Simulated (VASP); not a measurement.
The system is YHg.

```
Y Hg
1.0
     3.72742    0.00000    0.00000
     0.00000    3.72742    0.00000
     0.00000    0.00000    3.72742
Y Hg
1 1
Direct
  0.50000 0.50000 0.50000
  0.00000 0.00000 0.00000
```

```yaml
Program: VASP 6.6.1
Task: relaxation of cell and atoms
Functional: PBEsol
Potentials_or_basis: VASP PAW PBE potentials, release 64 (Y_sv, Hg)
Cutoff: 600 eV
k_mesh: 12 × 12 × 12
Occupations: gaussian, width 0.1 eV
Spin: no spin polarisation
```

At the start: pressure -3.3 GPa; volume 25.89 Å³/atom.

Problem. Where does the relaxation end?

Solution. Over 3 steps the energy falls by 13.6 meV/atom and the volume is 24.64 Å³/atom (-4.8 %); space group Pm-3m (No. 221, to 0.05 Å).

The path:
| step | energy change (eV) | largest force (eV/Å) | pressure (GPa) | volume (Å³) |
| --- | --- | --- | --- | --- |
| 1 | 0.0000 | 0.0000 | -3.31 | 51.79 |
| 2 | -0.0175 | 0.0000 | 2.29 | 47.88 |
| 3 | -0.0272 | 0.0000 | 0.00 | 49.28 |

Final structure:
```xyz
2
Lattice="3.6662 0.0000 0.0000 0.0000 3.6662 0.0000 0.0000 0.0000 3.6662" Properties=species:S:1:pos:R:3 pbc="T T T"
Y     1.8331    1.8331    1.8331
Hg    0.0000    0.0000    0.0000
```

Caveat: the PAW data sets were made with another functional, which shifts forces and pressure a little.

Cost: the PBEsol cell relaxation behind this (2 atoms in its input) took 93 s of wall time on one MPI rank of AMD EPYC 9R45 (Zen 5). Command: `mpirun -np 1 vasp_std > vasp.out`. The host was shared, so the time is rough.
